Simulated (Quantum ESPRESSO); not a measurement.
# Nb (Im-3m) in Quantum ESPRESSO: notebook

One crystal, Nb, is run at these levels: PBE, PBE+D3(BJ); tasks: band structure, single point, equation of state.

Program: Quantum ESPRESSO 7.5. These are calculated values, not measurements. Logs are shortened: lines on timing, memory, paths and dates and some standing lists are left out, and cuts for length are marked.

**Measured values to compare with.**

From “Pressure effects on the electronic structure and superconductivity of (TaNb)0.67(HfZrTi)0.33 high entropy alloy”, 2019, arxiv:1910.08312, for a bulk crystal of Nb: bulk modulus 169 GPa.

The runs below are set against these values where they give the same quantity.

## (1) The crystal as given

The structure is cubic, space group Im-3m (No. 229). Conventional cell: a = 3.328 Å, b = 3.328 Å, c = 3.328 Å, α = 90.00°, β = 90.00°, γ = 90.00°. Nb (site symmetry m-3m) has 8 Nb at 2.88 Å as nearest neighbours.

## (2) Band structure, PBE

Contents of pw.in:

```
&CONTROL
  calculation = 'scf'
  prefix = 'pwscf'
  outdir = './tmp'
  pseudo_dir = './pseudo'
  tprnfor = .true.
  tstress = .true.
  disk_io = 'low'
/
&SYSTEM
  ibrav = 0
  nat = 1
  ntyp = 1
  ecutwfc = 82
  nbnd = 12
  occupations = 'smearing'
  smearing = 'fd'
  degauss = 0.00367493
/
&ELECTRONS
  conv_thr = 2d-10
  electron_maxstep = 120
  mixing_beta = 0.5
/
ATOMIC_SPECIES
Nb    92.9064 Nb.upf
CELL_PARAMETERS angstrom
  -1.6639500000    1.6639500000    1.6639500000
   1.6639500000   -1.6639500000    1.6639500000
   1.6639500000    1.6639500000   -1.6639500000
ATOMIC_POSITIONS crystal
Nb     0.0000000000    0.0000000000    0.0000000000
K_POINTS automatic
11 11 11 0 0 0
```

Contents of bands.in:

```
&CONTROL
  calculation = 'bands'
  prefix = 'pwscf'
  outdir = './tmp'
  pseudo_dir = './pseudo'
  disk_io = 'low'
  verbosity = 'high'
/
&SYSTEM
  ibrav = 0
  nat = 1
  ntyp = 1
  ecutwfc = 82
  nbnd = 12
  occupations = 'smearing'
  smearing = 'fd'
  degauss = 0.00367493
/
&ELECTRONS
  conv_thr = 1d-08
  electron_maxstep = 120
  mixing_beta = 0.5
  diago_full_acc = .true.
/
ATOMIC_SPECIES
Nb    92.9064 Nb.upf
CELL_PARAMETERS angstrom
  -1.6639500000    1.6639500000    1.6639500000
   1.6639500000   -1.6639500000    1.6639500000
   1.6639500000    1.6639500000   -1.6639500000
ATOMIC_POSITIONS crystal
Nb     0.0000000000    0.0000000000    0.0000000000
K_POINTS crystal
60
 0.0000000000  0.0000000000  0.0000000000 1
 0.0416666667 -0.0416666667  0.0416666667 1
 0.0833333333 -0.0833333333  0.0833333333 1
 0.1250000000 -0.1250000000  0.1250000000 1
 0.1666666667 -0.1666666667  0.1666666667 1
 0.2083333333 -0.2083333333  0.2083333333 1
 0.2500000000 -0.2500000000  0.2500000000 1
 0.2916666667 -0.2916666667  0.2916666667 1
 0.3333333333 -0.3333333333  0.3333333333 1
 0.3750000000 -0.3750000000  0.3750000000 1
 0.4166666667 -0.4166666667  0.4166666667 1
 0.4583333333 -0.4583333333  0.4583333333 1
 0.5000000000 -0.5000000000  0.5000000000 1
 0.4375000000 -0.4375000000  0.5000000000 1
 0.3750000000 -0.3750000000  0.5000000000 1
 0.3125000000 -0.3125000000  0.5000000000 1
 0.2500000000 -0.2500000000  0.5000000000 1
 0.1875000000 -0.1875000000  0.5000000000 1
 0.1250000000 -0.1250000000  0.5000000000 1
 0.0625000000 -0.0625000000  0.5000000000 1
 0.0000000000  0.0000000000  0.5000000000 1
 0.0000000000  0.0000000000  0.4444444444 1
 0.0000000000  0.0000000000  0.3888888889 1
 0.0000000000  0.0000000000  0.3333333333 1
 0.0000000000  0.0000000000  0.2777777778 1
 0.0000000000  0.0000000000  0.2222222222 1
 0.0000000000  0.0000000000  0.1666666667 1
 0.0000000000  0.0000000000  0.1111111111 1
 0.0000000000  0.0000000000  0.0555555556 1
 0.0000000000  0.0000000000  0.0000000000 1
 0.0227272727  0.0227272727  0.0227272727 1
 0.0454545455  0.0454545455  0.0454545455 1
 0.0681818182  0.0681818182  0.0681818182 1
 0.0909090909  0.0909090909  0.0909090909 1
 0.1136363636  0.1136363636  0.1136363636 1
 0.1363636364  0.1363636364  0.1363636364 1
 0.1590909091  0.1590909091  0.1590909091 1
 0.1818181818  0.1818181818  0.1818181818 1
 0.2045454545  0.2045454545  0.2045454545 1
 0.2272727273  0.2272727273  0.2272727273 1
 0.2500000000  0.2500000000  0.2500000000 1
 0.2708333333  0.1875000000  0.2708333333 1
 0.2916666667  0.1250000000  0.2916666667 1
 0.3125000000  0.0625000000  0.3125000000 1
 0.3333333333  0.0000000000  0.3333333333 1
 0.3541666667 -0.0625000000  0.3541666667 1
 0.3750000000 -0.1250000000  0.3750000000 1
 0.3958333333 -0.1875000000  0.3958333333 1
 0.4166666667 -0.2500000000  0.4166666667 1
 0.4375000000 -0.3125000000  0.4375000000 1
 0.4583333333 -0.3750000000  0.4583333333 1
 0.4791666667 -0.4375000000  0.4791666667 1
 0.5000000000 -0.5000000000  0.5000000000 1
 0.2500000000  0.2500000000  0.2500000000 1
 0.2083333333  0.2083333333  0.2916666667 1
 0.1666666667  0.1666666667  0.3333333333 1
 0.1250000000  0.1250000000  0.3750000000 1
 0.0833333333  0.0833333333  0.4166666667 1
 0.0416666667  0.0416666667  0.4583333333 1
 0.0000000000  0.0000000000  0.5000000000 1
```

Potentials or basis: PseudoDojo 0.4.1 SR PBE standard.

The run is started by

```bash
$ OMP_NUM_THREADS=1 pw.x -in pw.in > pw.out
$ OMP_NUM_THREADS=1 pw.x -in bands.in > bands.out
```

pw.out:

```text
This program is part of the open-source Quantum ESPRESSO suite
     for quantum simulation of materials; please cite
[... 9 lines left out ...]
     --------------------
     sticks:   dense  smooth     PW     G-vecs:    dense   smooth      PW
     Sum         731     731    229                12527    12527    2171

     Using Slab Decomposition

     bravais-lattice index     =            0
     lattice parameter (alat)  =       5.4463  a.u.
     unit-cell volume          =     124.3591 (a.u.)^3
     number of atoms/cell      =            1
     number of atomic types    =            1
     number of electrons       =        13.00
     number of Kohn-Sham states=           12
     kinetic-energy cutoff     =      82.0000  Ry
     charge density cutoff     =     328.0000  Ry
     scf convergence threshold =      2.0E-10
     mixing beta               =       0.5000
     number of iterations used =            8  plain     mixing
     Exchange-correlation= PBE
                           (   1   4   3   4   0   0   0)

     celldm(1)=   5.446278  celldm(2)=   0.000000  celldm(3)=   0.000000
     celldm(4)=   0.000000  celldm(5)=   0.000000  celldm(6)=   0.000000

     crystal axes: (cart. coord. in units of alat)
               a(1) = (  -0.577350   0.577350   0.577350 )
               a(2) = (   0.577350  -0.577350   0.577350 )
               a(3) = (   0.577350   0.577350  -0.577350 )

     reciprocal axes: (cart. coord. in units 2 pi/alat)
               b(1) = ( -0.000000  0.866025  0.866025 )
               b(2) = (  0.866025 -0.000000  0.866025 )
               b(3) = (  0.866025  0.866025  0.000000 )

     PseudoPot. # 1 for Nb read from file:
     Nb.upf
     Pseudo is Norm-conserving + core correction, Zval = 13.0
     Generated using ONCVPSP code by D. R. Hamann
     Using radial grid of 1680 points,  6 beta functions with:
                l(1) =   0
                l(2) =   0
                l(3) =   1
                l(4) =   1
                l(5) =   2
                l(6) =   2

     atomic species   valence    mass     pseudopotential
     Nb               13.00    92.90640     Nb( 1.00)

     48 Sym. Ops., with inversion, found

   Cartesian axes

     site n.     atom                  positions (alat units)
         1        Nb     tau(   1) = (   0.0000000   0.0000000   0.0000000  )

     number of k points=    56  Fermi-Dirac smearing, width (Ry)=  0.0037
                       cart. coord. in units 2pi/alat
        k(    1) = (   0.0000000   0.0000000   0.0000000), wk =   0.0015026
        k(    2) = (   0.0787296   0.0787296   0.0000000), wk =   0.0180316
        k(    3) = (   0.1574592   0.1574592   0.0000000), wk =   0.0180316
        k(    4) = (   0.2361887   0.2361887   0.0000000), wk =   0.0180316
        k(    5) = (   0.3149183   0.3149183   0.0000000), wk =   0.0180316
        k(    6) = (   0.3936479   0.3936479   0.0000000), wk =   0.0180316
[... 48 lines left out ...]
        k(   55) = (  -0.7872958  -0.0787296  -0.0787296), wk =   0.0120210
        k(   56) = (  -0.0000000  -0.0000000   0.7872958), wk =   0.0090158

     Dense  grid:    12527 G-vectors     FFT dimensions: (  32,  32,  32)

     Initial potential from superposition of free atoms

     starting charge      12.9977, renormalised to      13.0000
     Starting wfcs are   10 randomized atomic wfcs +    2 random wfcs

     Self-consistent Calculation

     iteration #  1     ecut=    82.00 Ry     beta= 0.50
     Davidson diagonalization with overlap
     ethr =  1.00E-02,  avg # of iterations =  3.6

     Threshold (ethr) on eigenvalues was too large:
     Diagonalizing with lowered threshold

     Davidson diagonalization with overlap
     ethr =  7.10E-04,  avg # of iterations =  1.2

     total energy              =    -124.55941076 Ry
     estimated scf accuracy    <       0.09413194 Ry

     iteration #  2     ecut=    82.00 Ry     beta= 0.50
     Davidson diagonalization with overlap
     ethr =  7.24E-04,  avg # of iterations =  2.0

[... 58 lines left out ...]
    20.5209  20.9098  31.5046  32.8605

          k = 0.3149 0.3149 0.0000 (  1565 PWs)   bands (ev):

   -36.6888 -13.2931 -12.5690 -12.2450  14.0163  16.1956  18.2639  20.6285
    21.1510  22.1746  30.1465  30.9527

          k = 0.3936 0.3936 0.0000 (  1556 PWs)   bands (ev):

   -36.6539 -13.4746 -12.6281 -12.2468  13.9118  15.9487  19.4539  20.7569
    21.3594  23.4907  29.2403  29.4702

          k = 0.1575 0.0787 0.0787 (  1534 PWs)   bands (ev):

   -36.8242 -12.5366 -12.3057 -12.2626  12.5744  17.4305  17.5316  18.8726
    20.0660  20.8243  32.4608  33.1261

          k = 0.2362 0.1575 0.0787 (  1555 PWs)   bands (ev):

   -36.7693 -12.8384 -12.4113 -12.2754  13.5384  16.9206  17.1944  19.9181
    20.1307  21.0260  32.3920  33.3395

          k = 0.3149 0.2362 0.0787 (  1568 PWs)   bands (ev):

   -36.7089 -13.1508 -12.5369 -12.2812  14.2063  16.4213  17.4002  20.2285
    21.2299  21.7548  30.9828  32.0311

          k = 0.3936 0.3149 0.0787 (  1564 PWs)   bands (ev):

   -36.6624 -13.3814 -12.6328 -12.2849  14.2035  16.0926  18.4054  20.5944
    21.4712  23.3735  29.6905  30.2278

          k = 0.4724 0.3936 0.0787 (  1562 PWs)   bands (ev):

   -36.6449 -13.4659 -12.6684 -12.2862  14.1175  15.9783  19.0352  20.6313
    21.6939  24.1484  28.9684  29.5819

          k = 0.3149 0.1575 0.1575 (  1559 PWs)   bands (ev):

   -36.7164 -13.0738 -12.5213 -12.3243  14.4296  16.5480  16.8716  19.9194
    21.3011  21.7533  31.6013  32.8151

          k = 0.3936 0.2362 0.1575 (  1565 PWs)   bands (ev):

   -36.6674 -13.2598 -12.6703 -12.3459  14.8245  16.2340  17.2395  20.2510
    21.4682  23.6109  30.0620  31.5839

          k = 0.4724 0.3149 0.1575 (  1563 PWs)   bands (ev):

   -36.6381 -13.3594 -12.7721 -12.3542  14.7330  16.1211  17.8868  20.5436
    21.6656  25.1636  28.5965  30.4001
[... 163 lines left out ...]
   -36.5752 -13.2184 -13.0494 -12.5819  15.4207  15.6156  17.2022  20.7372
    21.8515  26.7151  28.3897  29.7008

          k =-0.0000-0.0000 0.4724 (  1565 PWs)   bands (ev):

   -36.6407 -12.9708 -12.7236 -12.7236  15.2337  16.0756  18.7221  18.7221
    20.3297  22.2654  32.1327  34.6424

          k =-0.0000-0.0787 0.5511 (  1549 PWs)   bands (ev):

   -36.5924 -13.1314 -12.8344 -12.7625  15.2350  15.4864  18.8672  19.2969
    21.6195  23.1017  31.4569  32.6465

          k =-0.0000-0.1575 0.6298 (  1559 PWs)   bands (ev):

   -36.5635 -13.2587 -12.8991 -12.7505  14.8520  15.4710  18.7711  19.4312
    23.0194  24.9777  28.8907  30.9046

          k = 0.0787-0.0787 0.6298 (  1560 PWs)   bands (ev):

   -36.5558 -13.1821 -12.9766 -12.7929  14.8980  15.1152  18.9061  20.3985
    22.1893  24.7512  29.7102  30.4782

          k =-0.7873-0.1575-0.1575 (  1564 PWs)   bands (ev):

   -36.5422 -13.2013 -13.0442 -12.7880  14.7461  14.9870  18.8045  20.9030
    22.5935  26.6893  27.8553  29.2126

          k =-0.0000-0.0000 0.6298 (  1565 PWs)   bands (ev):

   -36.5486 -13.0915 -12.9492 -12.9492  14.7158  14.9270  20.2709  20.2709
    21.7686  23.7747  30.6972  30.6972

          k =-0.0000-0.0787 0.7086 (  1564 PWs)   bands (ev):

   -36.5225 -13.1591 -13.0163 -12.9653  14.3760  14.5504  20.6622  20.8765
    22.8278  25.4511  28.3298  28.9912

          k =-0.7873-0.0787-0.0787 (  1566 PWs)   bands (ev):

   -36.5100 -13.1166 -13.1166 -12.9765  14.2571  14.2571  20.7788  22.4366
    22.4366  27.0901  27.0901  27.4959

          k =-0.0000-0.0000 0.7873 (  1573 PWs)   bands (ev):

   -36.4979 -13.1044 -13.0847 -13.0847  14.0064  14.0567  22.3746  22.3746
    22.8062  25.9748  27.1823  27.1823

     the Fermi energy is    17.4792 ev

!    total energy              =    -124.57130460 Ry
     estimated scf accuracy    <          1.9E-12 Ry
     smearing contrib. (-TS)   =      -0.00107866 Ry
     internal energy E=F+TS    =    -124.57022594 Ry

     The total energy is F=E-TS. E is the sum of the following terms:
     one-electron contribution =     -15.83531286 Ry
     hartree contribution      =      15.17361120 Ry
     xc contribution           =     -26.11108454 Ry
     ewald contribution        =     -97.79743974 Ry

     convergence has been achieved in   8 iterations

     Forces acting on atoms (cartesian axes, Ry/au):

     atom    1 type  1   force =     0.00000000    0.00000000    0.00000000

     Total force =     0.000000     Total SCF correction =     0.000000

     Computing stress (Cartesian axis) and pressure

          total   stress  (Ry/bohr**3)                   (kbar)     P=      -18.05
  -0.00012272  -0.00000000  -0.00000000          -18.05       -0.00       -0.00
  -0.00000000  -0.00012272  -0.00000000           -0.00      -18.05       -0.00
  -0.00000000  -0.00000000  -0.00012272           -0.00       -0.00      -18.05

=------------------------------------------------------------------------------=
   JOB DONE.
=------------------------------------------------------------------------------=
```

Wall time 14 s (1 thread of Arm Neoverse V1, shared host); peak memory 0.09 GiB.

Results:

```yaml
Free_energy: -1694.8789 eV
Pressure: -1.8 GPa
Band_gap_on_the_k_mesh: none (metal or under the smearing width)
```

Levels at the corners of the path, in eV from the Fermi level:
| point | band 2 | band 3 | band 4 | band 5 | band 6 | band 7 | band 8 | band 9 | band 10 | band 11 |
| --- | --- | --- | --- | --- | --- | --- | --- | --- | --- | --- |
| Γ | -29.72 | -29.72 | -29.72 | -5.83 | 0.40 | 0.40 | 0.40 | 3.23 | 3.23 | 14.27 |
| H | -30.58 | -30.58 | -30.58 | -3.56 | -3.56 | 5.48 | 5.48 | 5.48 | 8.94 | 8.94 |
| N | -30.98 | -30.12 | -29.73 | -3.59 | -1.56 | 2.22 | 3.25 | 3.91 | 6.22 | 11.64 |
| Γ | -29.72 | -29.72 | -29.72 | -5.83 | 0.40 | 0.40 | 0.40 | 3.23 | 3.23 | 14.27 |
| P | -30.36 | -30.36 | -30.36 | -1.05 | -1.05 | -1.05 | 4.04 | 4.04 | 9.27 | 11.72 |
| H | -30.58 | -30.58 | -30.58 | -3.56 | -3.56 | 5.48 | 5.48 | 5.48 | 8.94 | 8.94 |
| P | -30.36 | -30.36 | -30.36 | -1.05 | -1.05 | -1.05 | 4.04 | 4.04 | 9.27 | 11.72 |
| N | -30.98 | -30.12 | -29.73 | -3.59 | -1.56 | 2.22 | 3.25 | 3.91 | 6.22 | 11.64 |

## (3) Single point, PBE+D3(BJ), 17.32 Å³/atom

Changes to pw.in since step 2:

```diff
@@ -7,3 +7,3 @@
   tstress = .true.
-  disk_io = 'low'
+  disk_io = 'nowf'
 /
@@ -18,2 +18,4 @@
   degauss = 0.00367493
+  vdw_corr = 'grimme-d3'
+  dftd3_version = 4
 /
@@ -27,5 +29,5 @@
 CELL_PARAMETERS angstrom
-  -1.6639500000    1.6639500000    1.6639500000
-   1.6639500000   -1.6639500000    1.6639500000
-   1.6639500000    1.6639500000   -1.6639500000
+  -1.6299823056    1.6299823056    1.6299823056
+   1.6299823056   -1.6299823056    1.6299823056
+   1.6299823056    1.6299823056   -1.6299823056
 ATOMIC_POSITIONS crystal
```

Potentials or basis: PseudoDojo 0.4.1 SR PBE standard.

The run is started by

```bash
$ OMP_NUM_THREADS=1 pw.x -in pw.in > pw.out
```

Run time: 8.7 s. Hardware: 1 thread of Arm Neoverse V1, shared host; peak memory 0.09 GiB.

Results (log left out):

```yaml
Free_energy: -1695.5420 eV
Pressure: 3.5 GPa
Band_gap_on_the_k_mesh: none (metal or under the smearing width)
```

Caveat: pairwise dispersion overbinds metals, which lowers pressure and volume.

(Part 1 of 2 ends here.)
